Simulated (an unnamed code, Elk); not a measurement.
Deforming LiF

```xyz
2
Lattice="0.0000 2.0140 2.0140 2.0140 0.0000 2.0140 2.0140 2.0140 0.0000" Properties=species:S:1:pos:R:3 pbc="T T T"
Li    0.0000    0.0000    0.0000
F     2.0140    2.0140    2.0140
```

Atoms are numbered in the order listed.

The cell is COD entry 1010990, as deposited and not checked against the literature; nothing was relaxed.

These are results of DFT, PBE, all-electron APW+lo, Dirac cores, scalar-relativistic bands (Elk 11.2.3 with local patches), not measurements.

Numerical set-up: a Γ-centred 10×10×10 k mesh, Fermi–Dirac smearing of 0.0136 eV, R·Kmax = 8 on the mean sphere radius, lmax = 10, no spin polarisation; the unnamed code's LAPW agrees with Elk's plain run of this crystal within 0.15 eV in the gap (where the two part, Elk's levels and gaps are left out).

Semilocal functionals give too small gaps.

x, y and z are the Cartesian axes of the cell as listed; fractional coordinates follow a strain, and an engineering shear is twice the off-diagonal strain component.

Vzz stands for the principal value of largest size of the field-gradient tensor, whatever its axis.

Question: With this change (atom 2 (F) moved by (0.0400, 0.0000, 0.0000) Å), what becomes of the field gradients and gap?

Answer: Vzz in 10²¹ V/m²: Li1 0 → 0 (under 0.004), F2 0 → -0.02 (η = 0.00); gap on the k mesh 9.07 → 9.07 eV.

Question: With this change (x and y strained by +1.5 %, z held), what becomes of the field gradients and gap?

Answer: Vzz in 10²¹ V/m²: Li1 0 → -0.02 (η = 0.00), F2 0 → -0.02 (η = 0.00); gap on the k mesh 9.07 → 8.80 eV.

Question: With this change (equal xy, yz and zx engineering shear strains of +2 %), what becomes of the field gradients and gap?

Answer: Vzz in 10²¹ V/m²: Li1 0 → -0.03 (η = 0.00), F2 0 → 0.56 (η = 0.00); gap on the k mesh 9.07 → 9.01 eV.

With equal xy, yz and zx engineering shear strains of -3 %: Vzz in 10²¹ V/m²: Li1 0 → 0.04 (η = 0.00), F2 0 → -0.78 (η = 0.00); gap on the k mesh 9.07 → 8.91 eV.

With equal xy, yz and zx engineering shear strains of -1 %: Vzz in 10²¹ V/m²: Li1 0 → 0.01 (η = 0.00), F2 0 → -0.27 (η = 0.00); gap on the k mesh 9.07 → 9.02 eV.

With equal xy, yz and zx engineering shear strains of -2 %: Vzz in 10²¹ V/m²: Li1 0 → 0.03 (η = 0.00), F2 0 → -0.53 (η = 0.00); gap on the k mesh 9.07 → 8.96 eV.

Question: With this change (equal xy, yz and zx engineering shear strains of +3 %), what becomes of the field gradients and gap?

Answer: Vzz in 10²¹ V/m²: Li1 0 → -0.04 (η = 0.00), F2 0 → 0.86 (η = 0.00); gap on the k mesh 9.07 → 8.98 eV.

Wall times with 2 atoms in the input: unnamed code, 3.6 s, on one thread of Arm Neoverse N1 (where recorded). Some hosts were shared with other jobs. The unnamed code was a development build.
